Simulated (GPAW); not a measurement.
Crystal: Ti.

```
CELL_PARAMETERS angstrom
2.95000 0.00000 0.00000
-1.47500 2.55477 0.00000
0.00000 0.00000 4.68000
ATOMIC_POSITIONS crystal
Ti 0.66667 0.33333 0.75000
Ti 0.33333 0.66667 0.25000
```

```yaml
Program: GPAW 26.7.0
Task: relaxation of cell and atoms
Functional: r2SCAN
Dispersion: D3(BJ)
Potentials_or_basis: GPAW PAW data sets (gpaw-data 1.2.1)
Cutoff: 600 eV
Basis: pw
k_mesh: 7 × 7 × 4
Occupations: fermi-dirac, width 0.05 eV
Spin: no spin polarisation
```

At the start: pressure -5.0 GPa; volume 17.64 Å³/atom.

Task: Where does the relaxation end?

Result: Over 4 steps the energy falls by 8.8 meV/atom and the volume is 16.90 Å³/atom (-4.2 %); space group P6_3/mmc (No. 194, to 0.05 Å).

The path:
```
step  energy change (eV)  largest force (eV/Å)  pressure (GPa)  volume (Å³)
   1              0.0000                0.0005           -5.05        35.27
   2             -0.0068                0.0003           -4.14        34.98
   3             -0.0152                0.0005           -2.43        34.45
   4             -0.0175                0.0003           -0.14        33.81
```

Final structure:
```
CELL_PARAMETERS angstrom
2.90560 0.00000 0.00000
-1.45280 2.51632 0.00000
0.00000 0.00000 4.62364
ATOMIC_POSITIONS crystal
Ti 0.66667 0.33333 0.74999
Ti 0.33333 0.66667 0.25001
```

Caveat: the real-space grid changes only in steps as the cell moves; the PAW data sets were made with another functional, which shifts forces and pressure a little; pairwise dispersion overbinds metals, which lowers pressure and volume.

Run time: the r2SCAN+D3(BJ) cell relaxation behind this (2 atoms in its input) took 3.5 min on one thread of AMD EPYC 7R43 (Zen 3). The host was shared with other jobs.
